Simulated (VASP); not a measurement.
# HfS2 (P-3m1) in VASP: a series of runs, part 2 of 2

VASP 6.6.1. Earlier steps stand in the parts before.

## (4) Relaxation of cell and atoms, PBEsol+D3

File INCAR:

```
SYSTEM = HfS2
PREC = Accurate
ENCUT = 600
EDIFF = 1E-6
ISMEAR = -1
SIGMA = 0.05
LREAL = .False.
LASPH = .True.
NELM = 80
ALGO = Normal
ISIF = 3
LWAVE = .False.
LCHARG = .False.
GGA = PS
IVDW = 11
IBRION = 2
NSW = 60
EDIFFG = -0.005
```

File KPOINTS:

```
Automatic mesh
0
Gamma
  8 8 5
  0 0 0
```

File POSCAR:

```
HfS2
1.0
    3.6396641800      0.0000000000      0.0000000000
   -1.8198320900      3.1520416411      0.0000000000
    0.0000000000      0.0000000000      6.0555624700
Hf S
1 2
Direct
    0.0000000000      0.0000000000      0.0000000000
    0.3333333333      0.6666666667      0.2360479500
    0.6666666667      0.3333333333      0.7639520500
```

Potentials or basis: VASP PAW PBE potentials, release 64 (Hf_pv, S).

Run with:

```console
$ cat potpaw_PBE.64/Hf_pv/POTCAR potpaw_PBE.64/S/POTCAR > POTCAR
$ mpirun -np 1 vasp_std > vasp.out
```

OUTCAR:

```text
SYSTEM = HfS2
   PREC = Accurate
   ENCUT = 600
   EDIFF = 1E-6
   ISMEAR = -1
   LREAL = .False.
   LASPH = .True.
   NELM = 80
   ISIF = 3
   GGA = PS
   IVDW = 11
   IBRION = 2
   NSW = 60
   EDIFFG = -0.005
 IVDW          = 11

 ion  position               nearest neighbor table
   1  0.000  0.000  0.000-   2 2.54   3 2.54   2 2.54   3 2.54   3 2.54   2 2.54
   2  0.333  0.667  0.236-   1 2.54   1 2.54   1 2.54
   3  0.667  0.333  0.764-   1 2.54   1 2.54   1 2.54

  LATTYP: Found a hexagonal cell.
 ALAT       =     3.6396641800
 C/A-ratio  =     1.6637695596

  Lattice vectors:

 A1 = (   3.6396641800,   0.0000000000,   0.0000000000)
 A2 = (  -1.8198320900,   3.1520416411,   0.0000000000)
 A3 = (   0.0000000000,   0.0000000000,   6.0555624700)

Analysis of symmetry for initial positions (statically):
=====================================================================
 Subroutine PRICEL returns:
 Original cell was already a primitive cell.

 Routine SETGRP: Setting up the symmetry group for a
 hexagonal supercell.

 Subroutine GETGRP returns: Found 12 space group operations
 (whereof 12 operations were pure point group operations)
 out of a pool of 24 trial point group operations.

The static configuration has the point symmetry D_3d.

Analysis of symmetry for dynamics (positions and initial velocities):
=====================================================================
 Subroutine PRICEL returns:
 Original cell was already a primitive cell.

 Routine SETGRP: Setting up the symmetry group for a
 hexagonal supercell.

 Subroutine GETGRP returns: Found 12 space group operations
 (whereof 12 operations were pure point group operations)
 out of a pool of 24 trial point group operations.

The dynamic configuration has the point symmetry D_3d.

 Subroutine INISYM returns: Found 12 space group operations
 (whereof 12 operations are pure point group operations),
 and found     1 'primitive' translations

----------------------------------------------------------------------------------------

                                     Primitive cell

  volume of cell :      69.4717

  direct lattice vectors                    reciprocal lattice vectors
     3.639664180  0.000000000  0.000000000     0.274750623  0.158627346  0.000000000
    -1.819832090  3.152041641  0.000000000     0.000000000  0.317254692  0.000000000
     0.000000000  0.000000000  6.055562470     0.000000000  0.000000000  0.165137426

  length of vectors
     3.639664180  3.639664180  6.055562470     0.317254692  0.317254692  0.165137426

  position of ions in fractional coordinates (direct lattice)
     0.000000000  0.000000000  0.000000000
     0.333333333  0.666666667  0.236047950
     0.666666667  0.333333333  0.763952050

  ion indices of the primitive-cell ions
   primitive index   ion index
                 1           1
                 2           2
                 3           3

----------------------------------------------------------------------------------------

 KPOINTS: Automatic mesh

Automatic generation of k-mesh.
 Grid dimensions read from file:
 generate k-points for:    8    8    5

 Generating k-lattice:

  Cartesian coordinates                     Fractional coordinates (reciprocal lattice)
     0.034343828  0.019828418  0.000000000     0.125000000  0.000000000  0.000000000
     0.000000000  0.039656836  0.000000000     0.000000000  0.125000000  0.000000000
     0.000000000  0.000000000  0.033027485     0.000000000  0.000000000  0.200000000

  Length of vectors
     0.039656836  0.039656836  0.033027485

  Shift w.r.t. Gamma in fractional coordinates (k-lattice)
     0.000000000  0.000000000  0.000000000

 Subroutine IBZKPT returns following result:
 ===========================================

 Found     40 irreducible k-points:

 Following reciprocal coordinates:
            Coordinates               Weight
  0.000000  0.000000  0.000000      1.000000
  0.125000 -0.000000  0.000000      6.000000
  0.250000 -0.000000  0.000000      6.000000
  0.375000 -0.000000  0.000000      6.000000
  0.500000 -0.000000  0.000000      3.000000
  0.125000  0.125000  0.000000      6.000000
[... 16 lines left out ...]
 -0.125000  0.500000  0.200000     12.000000
  0.250000  0.250000  0.200000     12.000000
 [... further k-points ...]
   k-points           NKPTS =     40   k-points in BZ     NKDIM =     40   number of bands    NBANDS=     15
   number of dos      NEDOS =    301   number of ions     NIONS =      3
   total plane-waves  NPLWV =  43200
   dimension x,y,z NGX =    30 NGY =   30 NGZ =   48
   dimension x,y,z NGXF=    60 NGYF=   60 NGZF=   96
   ions per type =               1   2
   NGX,Y,Z   is equivalent  to a cutoff of  13.70, 13.70, 13.18 a.u.
   NGXF,Y,Z  is equivalent  to a cutoff of  27.41, 27.41, 26.36 a.u.
 SYSTEM =  HfS2
   PREC   = accura    normal or accurate (medium, high low for compatibility)
   ISTART =      0    job   : 0-new  1-cont  2-samecut
   ICHARG =      2    charge: 1-file 2-atom 10-const
   ISPIN  =      1    spin polarized calculation?
   LNONCOLLINEAR =      F non collinear calculations
   LSORBIT =      F    spin-orbit coupling
   LASPH  =      T    aspherical Exc in radial PAW
   ENCUT  =  600.0 eV  44.10 Ry    6.64 a.u.   7.27  7.27 12.09*2*pi/ulx,y,z
   NELM   =     80;   NELMIN=  2; NELMDL= -5     # of ELM steps
   EDIFF  = 0.1E-05   stopping-criterion for ELM
   LREAL  =      F    real-space projection
   EDIFFG = -.5E-02   stopping-criterion for IOM
   NSW    =     60    number of steps for IOM
   IBRION =      2    ionic relax: 0-MD 1-quasi-New 2-CG
   NFREE  =      1    steps in history (QN), initial steepest desc. (CG)
   ISIF   =      3    stress and relaxation
   ISYM   =      2    0-nonsym 1-usesym 2-fastsym
   POTIM  = 0.5000    time-step for ionic-motion
   TEBEG  =    0.0;   TEEND  =   0.0 temperature during run
   PSTRESS=    0.0 pullay stress
   NELECT =      22.0000    total number of electrons
   NUPDOWN=      -1.0000    fix difference up-down
   EMIN   =  10.00;   EMAX   =-10.00  energy-range for DOS
   EFERMI =   0.00;   METHOD = LEGACY
   ISMEAR =    -1;   SIGMA  =   0.05  broadening in eV -4-tet -1-fermi 0-gaus
   EFERMI_NEDOS =   21; number of points for ismear=-14 and -15
   IALGO  =     38    algorithm
   IMIX   =      4    mixing-type and parameters
     AMIX     =   0.40;   BMIX     =  1.00
     AMIX_MAG =   1.60;   BMIX_MAG =  1.00
  volume/ion in A,a.u.               =      23.16       156.27
  Fermi-wavevector in a.u.,A,eV,Ry     =   1.115869  2.108686 16.941474  1.245163
  Thomas-Fermi vector in A             =   2.252478
   LORBIT       =      0    0 simple, 1 ext, 2 COOP (PROOUT), +10 PAW based schemes
   GGA     = PS    functional components
   LHFCALC =     F    Hartree Fock is set to
   AEXX    =    0.0000 exact exchange contribution
   IVDW    =    11    specifies the selected vdW correction
   LEPSILON=     F    determine dielectric tensor
   LRPA    =     F    only Hartree local field effects (RPA)
 conjugate gradient relaxation of ions
 non-spin polarized calculation
  energy-cutoff  :      600.00
  volume of cell :       69.47
 maximum number of plane-waves:      2346
 NGX is ok and might be reduce to    30
   NGX = 15   NGY = 15   NGZ = 25

--------------------------------------- Ionic step        1  -------------------------------------------

 number of electron      22.0000001 magnetization

 Free energy of the ion-electron system (eV)
  ---------------------------------------------------
  ext. energy  EPLUGINS =         0.00000000
  ---------------------------------------------------
  free energy    TOTEN  =       -24.04968731 eV

  energy without entropy =      -24.04968640  energy(sigma->0) =      -24.04968686

 E-fermi :   3.3553     XC(G=0):  -9.6015

 val. band max:        2.7889566896   @ k =   0.1250  -0.0000   0.0000
 cond. band min:       3.9219399487   @ k =   0.5000  -0.0000   0.4000
 fundamental gap:      1.1329832591
 Fermi energy:         3.3552717409
[... 980 lines left out ...]
      4      -8.2960      2.00000
      5      -8.1809      2.00000
      6      -0.8584      2.00000
      7      -0.3185      2.00000
      8       0.4774      2.00000
      9       0.9109      2.00000
     10       1.1675      2.00000
     11       2.0032      2.00000
     12       5.8952      0.00000
     13       6.4891      0.00000
     14       7.6778      0.00000
     15       8.7492      0.00000

 [... further k-points ...]

[... ionic steps 4 to 12 ...]

--------------------------------------- Ionic step       13  -------------------------------------------

 number of electron      22.0000001 magnetization

------------------------ aborting loop because EDIFF is reached ----------------------------------------
[... 77 lines left out ...]
--------------------------------------- Ionic step       15  -------------------------------------------

 number of electron      22.0000001 magnetization

 Free energy of the ion-electron system (eV)
  ---------------------------------------------------
  ext. energy  EPLUGINS =         0.00000000
  ---------------------------------------------------
  free energy    TOTEN  =       -24.04841311 eV

  energy without entropy =      -24.04838843  energy(sigma->0) =      -24.04840077

 E-fermi :   4.4140     XC(G=0): -10.2301

 val. band max:        4.1129955851   @ k =   0.0000   0.0000   0.0000
 cond. band min:       4.7875269533   @ k =   0.5000  -0.0000   0.4000
 fundamental gap:      0.6745313682
 Fermi energy:         4.4139847449
[... 466 lines left out ...]
  FREE ENERGIE OF THE ION-ELECTRON SYSTEM (eV)
  ---------------------------------------------------
  free  energy   TOTEN  =       -24.6079884201 eV

  energy  without entropy=      -24.6079637365  energy(sigma->0) =      -24.60797608

 reached required accuracy - stopping structural energy minimisation
```

CONTCAR:

```text
HfS2
   1.00000000000000
     3.5688007162073352    0.0000000000000000   -0.0000000000000000
    -1.7844003581036676    3.0906720812568467   -0.0000000000000000
    -0.0000000000000000    0.0000000000000001    5.6561656299673100
  Hf              S
     1     2
Direct
     0.0000000000000000    0.0000000000000000    0.0000000000000000
     0.3333333332999970    0.6666666667000030    0.2564762073678635
     0.6666666667000030    0.3333333332999970    0.7435237926321365

  0.00000000E+00  0.00000000E+00  0.00000000E+00
  0.00000000E+00  0.00000000E+00  0.00000000E+00
  0.00000000E+00  0.00000000E+00  0.00000000E+00
```

It took 2.8 min on 1 thread of Intel Xeon 6975P-C (Granite Rapids), shared host; peak memory 0.24 GiB.

What came out:

| Quantity | Value |
| --- | --- |
| Free energy | -24.6080 eV |
| Relaxed volume | 20.80 Å³/atom |
| Relaxed cell | a = 3.569 Å, b = 3.569 Å, c = 5.656 Å, α = 90.00°, β = 90.00°, γ = 120.00° |
| Space group after relaxing (to 0.05 Å) | P-3m1 (No. 164) |
| Energy gained by relaxing | 21.7 meV/atom |
| Ionic steps | 15 |
| Pressure after relaxing | 0.0 GPa |
| Band gap on the k mesh | 0.67 eV, indirect (least direct gap 1.68 eV) |
| Dispersion energy per atom | -0.187 eV |

The path:
```
step  energy change (eV)  largest force (eV/Å)  pressure (GPa)  volume (Å³)
   1              0.0000                0.0284           -3.05        69.47
   2              0.0050                0.8029            3.84        65.13
   3             -0.0218                0.3494            0.01        67.37
   4             -0.0308                0.2352           -0.09        66.86
   5             -0.0360                0.0486           -0.25        66.06
   6             -0.0444                0.0601           -0.04        65.24
   7             -0.0611                0.0968            0.78        62.77
   8             -0.0622                0.1049            1.29        61.56
   9             -0.0631                0.1250           -0.32        61.77
  10             -0.0642                0.0285            0.35        61.68
  11             -0.0647                0.0281            0.21        61.88
  12             -0.0652                0.0286           -0.10        62.34
  13             -0.0652                0.0283           -0.13        62.39
  14             -0.0652                0.0144            0.07        62.39
  15             -0.0652                0.0005            0.00        62.39
```

Final structure:
```
CELL_PARAMETERS angstrom
3.56880 0.00000 0.00000
-1.78440 3.09067 0.00000
0.00000 0.00000 5.65617
ATOMIC_POSITIONS crystal
Hf 0.00000 0.00000 0.00000
S 0.33333 0.66667 0.25648
S 0.66667 0.33333 0.74352
```

Caveat: the PAW data sets were made with another functional, which shifts forces and pressure a little; spin-orbit coupling is left out, which moves the levels of the heavy elements; an odd mesh through Γ misses points on the zone boundary, where band edges often lie.

## (5) Relaxation of cell and atoms, PBEsol+D3(BJ)

File INCAR:

```
SYSTEM = HfS2
  PREC = Accurate
  ENCUT = 600
  EDIFF = 1E-7
  ISMEAR = -1
  SIGMA = 0.05
  LREAL = .False.
  LASPH = .True.
  NELM = 60
  ALGO = Normal
  ISIF = 3
  LWAVE = .False.
  LCHARG = .False.
  GGA = PS
  IVDW = 12
  IBRION = 2
  NSW = 60
  EDIFFG = -0.01
```

File KPOINTS:

```
regular mesh
0
Gamma
  8 8 5
  0 0 0
```

POSCAR is that of step 4.

Run with:

```console
$ cat potpaw_PBE.64/Hf_pv/POTCAR potpaw_PBE.64/S/POTCAR > POTCAR
$ mpirun -np 1 vasp_std > vasp.out
```

Wall time 3.7 min (1 thread of Intel Xeon 6975P-C (Granite Rapids), shared host); peak memory 0.24 GiB.

It converged, with:

| Item | Value |
| --- | --- |
| Free energy | -25.0382 eV |
| Relaxed volume | 20.21 Å³/atom |
| Relaxed cell | a = 3.545 Å, b = 3.545 Å, c = 5.571 Å, α = 90.00°, β = 90.00°, γ = 120.00° |
| Space group after relaxing (to 0.05 Å) | P-3m1 (No. 164) |
| Energy gained by relaxing | 37.3 meV/atom |
| Ionic steps | 17 |
| Pressure after relaxing | 0.0 GPa |
| Largest force after relaxing | 0.006 eV/Å |
| Band gap on the k mesh | 0.52 eV, indirect (least direct gap 1.61 eV) |
| Dispersion energy per atom | -0.338 eV |

Forces on the atoms (eV/Å):
```
Hf   0.000  0.000  0.000
S    0.000  0.000 -0.006
S    0.000  0.000  0.006
```

Step by step:
```
step  energy change (eV)  largest force (eV/Å)  pressure (GPa)  volume (Å³)
   1              0.0000                0.0535           -3.99        69.47
   2              0.0098                1.0818            5.18        63.83
   3             -0.0370                0.4513           -0.04        66.74
   4             -0.0524                0.3177           -0.14        66.05
   5             -0.0631                0.0529           -0.34        64.77
   6             -0.0765                0.0698           -0.09        63.82
   7             -0.1041                0.1160            1.00        60.96
   8             -0.0099                0.0225            5.63        55.33
   9             -0.1028                0.2481            1.93        60.38
  10             -0.1106                0.0529            0.63        60.44
  11             -0.1114                0.0399            0.03        60.47
  12             -0.1114                0.0341            0.07        60.47
  13             -0.1116                0.0256            0.07        60.50
  14             -0.1117                0.0063            0.08        60.55
  15             -0.1116                0.0318            0.09        60.66
  16             -0.1118                0.0050            0.08        60.58
  17             -0.1118                0.0064           -0.02        60.64
```

Final structure:
```cif
data_structure
_symmetry_space_group_name_H-M 'P 1'
_symmetry_Int_Tables_number 1
_cell_length_a 3.5451
_cell_length_b 3.5451
_cell_length_c 5.5715
_cell_angle_alpha 90.000
_cell_angle_beta 90.000
_cell_angle_gamma 120.000
_cell_volume 60.64
loop_
_atom_site_label
_atom_site_type_symbol
_atom_site_fract_x
_atom_site_fract_y
_atom_site_fract_z
_atom_site_occupancy
Hf1 Hf 0.00000 0.00000 0.00000 1
S1 S 0.33333 0.66667 0.26164 1
S2 S 0.66667 0.33333 0.73836 1
```

Levels at points of the mesh, in eV from the valence-band top:
| k point | band 8 | band 9 | band 10 | band 11 | band 12 | band 13 | band 14 | band 15 |
| --- | --- | --- | --- | --- | --- | --- | --- | --- |
| (0.00, 0.00, 0.00) | -3.14 | -0.28 | -0.28 | 0.00 | 1.65 | 1.65 | 2.12 | 4.94 |
| (0.50, 0.00, 0.00) | -3.14 | -2.82 | -2.66 | -1.76 | 0.65 | 3.96 | 4.09 | 5.95 |

Caveat: the PAW data sets were made with another functional, which shifts forces and pressure a little; spin-orbit coupling is left out, which moves the levels of the heavy elements; an odd mesh through Γ misses points on the zone boundary, where band edges often lie.

## (6) Single point, PBE

File INCAR:

```
SYSTEM = HfS2
  ALGO = Normal
  EDIFF = 1E-6
  ENCUT = 520
  GGA = PE
  ISIF = 2
  ISMEAR = 0
  LASPH = .TRUE.
  LCHARG = .FALSE.
  LREAL = .FALSE.
  LWAVE = .FALSE.
  NBANDS = 18
  NELM = 60
  PREC = Accurate
  SIGMA = 0.012
```

File KPOINTS:

```
k-points
0
G
  8 8 5
  0 0 0
```

POSCAR is that of step 5.

Potentials or basis: VASP PAW PBE potentials, release 64 (Hf_pv, S).

Run with:

```console
$ cat potpaw_PBE.64/Hf_pv/POTCAR potpaw_PBE.64/S/POTCAR > POTCAR
$ mpirun -np 1 vasp_std > vasp.out
```

Wall time 39 s (1 thread of Intel Xeon Platinum 8488C (Sapphire Rapids), shared host); peak memory 0.21 GiB.

It converged, with:

```
Free energy            : -22.9097 eV
Pressure               : 1.3 GPa
Largest force          : 0.149 eV/Å
Band gap on the k mesh : 1.22 eV, indirect (least direct gap 1.93 eV)
```

Forces in eV/Å, atoms in the order of the input:
```
Hf   0.000  0.000  0.000
S    0.000  0.000  0.149
S    0.000  0.000 -0.149
```

Stress tensor (GPa, compression positive):
```
0.98 0.00 0.00
0.00 0.98 0.00
0.00 0.00 1.95
```

Levels at points of the mesh, in eV from the valence-band top:
```tsv
k point	band 8	band 9	band 10	band 11	band 12	band 13	band 14	band 15
(0.00, 0.00, 0.00)	-2.73	-0.06	-0.03	-0.03	2.04	2.04	2.72	5.55
(0.50, 0.00, 0.00)	-2.42	-2.37	-1.74	-1.22	1.34	4.08	4.09	6.39
```

Caveat: spin-orbit coupling is left out, which moves the levels of the heavy elements; an odd mesh through Γ misses points on the zone boundary, where band edges often lie; this functional lacks dispersion, which binds the layers, so the pressure and a relaxed spacing across them are unreliable.

## (7) For comparison

An earlier run on the cell as given: functional PBEsol; potentials or basis VASP PAW PBE potentials, release 64 (Hf_pv, S); cutoff 520 eV; k mesh 8 × 8 × 5; occupations fermi-dirac, width 0.05 eV; no spin polarisation.

- Pressure: -1.9 GPa
- Largest force: 0.067 eV/Å
- Band gap on the k mesh: 1.13 eV, indirect (least direct gap 1.85 eV)

## (8) Overview

```tsv
task	level	cell	cutoff (eV)	smearing	ladder	gap on the mesh (eV)	pressure (GPa)	relaxed volume (Å³/atom)	largest force (eV/Å)
relaxation of cell and atoms	PBE+rVV10	relaxed	600	fermi-dirac 0.05 eV	-	1.10	0.0	22.66	0.01
relaxation of cell and atoms	PBE+TS	relaxed	600	fermi-dirac 0.05 eV	-	0.90	0.0	21.69	-
relaxation of cell and atoms	PBEsol+D3	relaxed	600	fermi-dirac 0.05 eV	-	0.67	0.0	20.80	-
relaxation of cell and atoms	PBEsol+D3(BJ)	relaxed	600	fermi-dirac 0.05 eV	-	0.52	0.0	20.21	0.01
single point	PBE	as given	520	gaussian 0.012 eV	-	1.22	1.3	-	0.15
single point	PBEsol	as given	520	fermi-dirac 0.05 eV	free	1.13	-1.9	-	0.07
```

Alike in all rows: potentials or basis VASP PAW PBE potentials, release 64 (Hf_pv, S); no spin polarisation; k mesh 8 × 8 × 5.

Caveats: spin-orbit coupling is left out, which moves the levels of the heavy elements; an odd mesh through Γ misses points on the zone boundary, where band edges often lie; the PAW data sets were made with another functional, which shifts forces and pressure a little (some runs); this functional lacks dispersion, which binds the layers, so the pressure and a relaxed spacing across them are unreliable (some runs).

Total energies depend on the potentials used, so only differences within one code and one set of settings carry meaning.

## (9) Comparison with measurements

Step 6. The gap isn't set beside the measured one, since this odd mesh misses points on the zone boundary.
